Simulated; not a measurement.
**How much do the gradients of InH₃O₃ depend on the method?**

Cell: a computed structure from the Materials Project (it need not be an observed phase).

Space group R-3:H (No. 148); a = 11.2179, c = 6.9413 Å, γ = 120.00°.

| site | Wyckoff | site symmetry | x | y | z |
| --- | --- | --- | --- | --- | --- |
| In1 | 9d | -1 | 0.8333 | 0.6667 | 0.1667 |
| In2 | 3b | -3. | 0.0000 | 0.0000 | 0.5000 |
| H5 | 18f | 1 | 0.0346 | 0.7923 | 0.4178 |
| H7 | 18f | 1 | 0.8000 | 0.2427 | 0.5134 |
| O17 | 18f | 1 | 0.9978 | 0.8358 | 0.3302 |
| O19 | 18f | 1 | 0.8854 | 0.2835 | 0.4347 |

One atom of each set is listed; the run and its k-mesh use a cell of 28 atoms with edges of 6.88, 6.88, 6.88 Å.

First run. All values are calculated (DFT, PBE, plane waves and PAW, scalar-relativistic, 420 eV cutoff, Γ-centred 4×4×4 k-points, Fermi–Dirac smearing 0.02 eV), not measured.

```json
{"site": "In1", "V_zz (10²¹ V/m²)": "3.07", "η": "0.49"}
{"site": "In2", "V_zz (10²¹ V/m²)": "6.15", "η": "0.00"}
{"site": "H5", "V_zz (10²¹ V/m²)": "3.25", "η": "0.05"}
{"site": "H7", "V_zz (10²¹ V/m²)": "3.04", "η": "0.07"}
{"site": "O17", "V_zz (10²¹ V/m²)": "8.34", "η": "0.97"}
{"site": "O19", "V_zz (10²¹ V/m²)": "-8.08", "η": "0.77"}
```

Second run. The same atoms and settings, except that the functional is r2SCAN and the cutoff is 500 eV.

Problem. Given the first result, estimate the second.

Solution. 

```csv
site,V_zz,η,change of V_zz
In1,3.11,0.53,+0.04
In2,5.87,0.00,-0.28
H5,3.17,0.06,-0.08
H7,2.94,0.07,-0.10
O17,8.90,0.87,+0.56
O19,-8.10,0.88,-0.02
```

The largest change of V_zz is on O17, from 8.34 to 8.90. In per cent, |V_zz| changes by -5 to +1 on In, -3 on H, 0 to +7 on O (all sites that start above 0.5).

Without spin–orbit coupling (the program notes it for In) the gradients can shift by some per cent, and by up to a factor of two, as the program warns.
For the first run: At this cell the principal stresses reach 5 GPa in size with PBE, which can matter for small gradients. The largest force is 0.3 eV/Å, so the atoms aren't at the calculated equilibrium and relaxing them would move these values.

Run times: of two timed runs behind this (inputs of 28 atoms), the shorter took 25 s of wall time and the longer 50 s, on one thread of Intel Xeon Platinum 8375C (Ice Lake). Launch command: `dft run input.yaml --threads 1 --pin off --max-ram 2560MiB --backend cpu --events-out ev --progress --plain --runs-dir out`. The hosts were shared, and the program was a development build.
